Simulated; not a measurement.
## Bands of CaSi₂

```
CELL_PARAMETERS angstrom
3.85000 0.00000 0.00000
-1.92500 3.33420 0.00000
0.00000 0.00000 5.20000
ATOMIC_POSITIONS crystal
Ca 0.00000 0.00000 0.00000
Si 0.33333 0.66667 0.40000
Si 0.66667 0.33333 0.60000
```

Atom numbers follow the list: Ca1, Si2, Si3.

The geometry is COD entry 1536814, unchecked; take it as a test cell.

Theory: DFT, LDA, all-electron LAPW, scalar-relativistic.

Numerical set-up: a Γ-centred 11×11×7 k mesh, Fermi–Dirac smearing of 0.08 eV, basis error target 0.5 meV/atom, no spin polarisation.

Points in fractions of the reciprocal vectors of this cell: Γ (0, 0, 0), M (0.5, 0, 0), K (0.333, 0.333, 0), A (0, 0, 0.5), L (0.5, 0, 0.5), H (0.333, 0.333, 0.5). The path runs Γ–M–K–Γ–A–L–H–A–L. Energies are in eV from the Fermi level; (×n) counts levels within 4 meV of each other, which need not be degenerate by symmetry.

(1) Metal or insulator at this level of theory?

(2) Tabulate bands 18 to 22, counted from the lowest band of the run, along the path.

## Answers

(1) No gap opens: metallic or semimetallic.

(2) 
```tsv
k (1/Å)	point	band 18	band 19	band 20	band 21	band 22
0.00	Γ	-2.68	-1.08	-1.08	1.71	2.36
0.13		-2.61	-1.55	-1.19	1.82	2.11
0.27		-2.45	-2.40	-1.44	1.19	2.19
0.40		-3.23	-2.08	-1.74	0.66	1.88
0.54		-3.55	-2.02	-1.72	0.29	1.25
0.67		-3.53	-2.24	-1.41	0.13	0.71
0.81		-3.44	-2.38	-1.25	-0.04	0.57
0.94	M	-3.39	-2.42	-1.20	-0.17	0.66
1.02		-3.41	-2.58	-1.23	0.00	0.75
1.10		-3.54	-2.85	-1.33	0.29	1.09
1.18		-3.88	-2.92	-1.48	0.51	1.15
1.25		-4.30	-2.85	-1.67	0.70	1.11
1.33		-4.66	-2.71	-1.88	0.87	1.07
1.41		-4.90	-2.53	-2.10	0.99	1.05
1.49	K	-4.97	-2.32	-2.32	1.04	1.04
1.64		-4.72	-2.75	-1.86	0.86	1.08
1.80		-4.13	-3.11	-1.49	0.58	1.21
1.95		-3.35	-3.35	-1.53	0.71	1.42
2.11		-3.28	-2.50	-1.91	1.12	1.69
2.26		-2.64	-2.31	-1.73	1.36	1.97
2.42		-2.59	-1.67	-1.24	1.80	2.11
2.57	Γ	-2.68	-1.08	-1.08	1.71	2.36
2.66		-2.49	-1.07	-1.07	1.71	2.17
2.75		-2.04	-1.03	-1.03	1.72	1.86
2.83		-1.46	-0.97	-0.97	1.57	1.57
2.92		-0.90	-0.90	-0.83	1.33	1.33
3.01		-0.83	-0.83	-0.18	1.13	1.13
3.09		-0.77	-0.77	0.46	1.00	1.00
3.18	A	-0.75	-0.75	0.95	0.95	1.05
3.31		-1.37	-0.96	0.51	1.13	1.16
3.45		-2.48	-1.37	-0.04	1.29	1.55
3.58		-3.56	-1.79	-0.62	1.33	1.53
3.72		-4.33	-2.15	-1.22	1.08	1.69
3.85		-4.32	-2.41	-1.83	0.87	1.60
3.99		-3.87	-2.57	-2.44	0.74	1.40
4.12	L	-3.51	-2.84	-2.63	0.69	1.31
4.20		-3.51	-2.82	-2.74	0.87	1.28
4.28		-3.57	-2.98	-2.78	1.17	1.31
4.35		-3.77	-3.11	-2.71	0.96	1.85
4.43		-4.06	-3.10	-2.64	0.69	2.07
4.51		-4.33	-3.01	-2.60	0.41	2.14
4.59		-4.50	-2.89	-2.62	0.21	2.22
4.66	H	-4.56	-2.73	-2.73	0.14	2.31
4.82		-4.37	-3.24	-2.34	0.40	2.17
4.98		-3.90	-3.86	-1.85	0.96	2.12
5.13		-4.26	-3.25	-1.29	1.48	1.98
5.29		-3.83	-2.50	-0.67	1.55	1.62
5.44		-2.75	-1.72	-0.07	1.28	1.40
5.60		-1.52	-1.04	0.47	1.08	1.18
5.75	A	-0.75	-0.75	0.95	0.95	1.05
```

Cost: the run behind this (3 atoms in its input) took 45 s on one thread of Arm Neoverse V1, with a peak memory of 0.44 GiB. Launch command: `dft run input.yaml --threads 1 --pin off --max-ram 4096MiB --backend cpu --events-out ev --progress --plain --runs-dir out`. The host was shared, so the time is rough. The program was a development build.
